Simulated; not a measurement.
## What DFT gives for Li3BrO

```xyz
5
Lattice="4.0889 0.0000 0.0000 0.0000 4.0889 0.0000 0.0000 0.0000 4.0889" Properties=species:S:1:pos:R:3 pbc="T T T"
Li    2.0444    0.0000    0.0000
Li    0.0000    2.0444    0.0000
Li    0.0000    0.0000    2.0444
Br    2.0444    2.0444    2.0444
O     0.0000    0.0000    0.0000
```

Single point with LDA, no spin polarisation. Cutoff 420 eV, PAW datasets, 6×6×6 Γ-centred k mesh, methfessel-paxton filling (width 0.051 eV).

Q: What is the band gap?

A: The gap is 3.81 eV, indirect (the least direct gap found is 4.14 eV).

Q: Is it stable against the elements?

A: -1.81 eV an atom against the elements' usual phases (free molecules for gases, crystals otherwise, with no correction for O₂ or N₂), so it is bound against them; other compounds may still compete. Relaxing would lower it.

Q: Which element gives electrons and which takes them?

A: Bader charges in e: Li +0.88, Br -0.94, O -1.69. In the mean Li gives up most and O takes most.

Q: Is the cell too large or too small?

A: The pressure is -7.0 GPa (compression positive), so with the atoms held at these fractions the cell would first shrink.

Origin: a database entry at a rescaled volume.

Run time: the run behind this (5 atoms in its input) took 25 s on one thread (processor not recorded). The program was a development build.
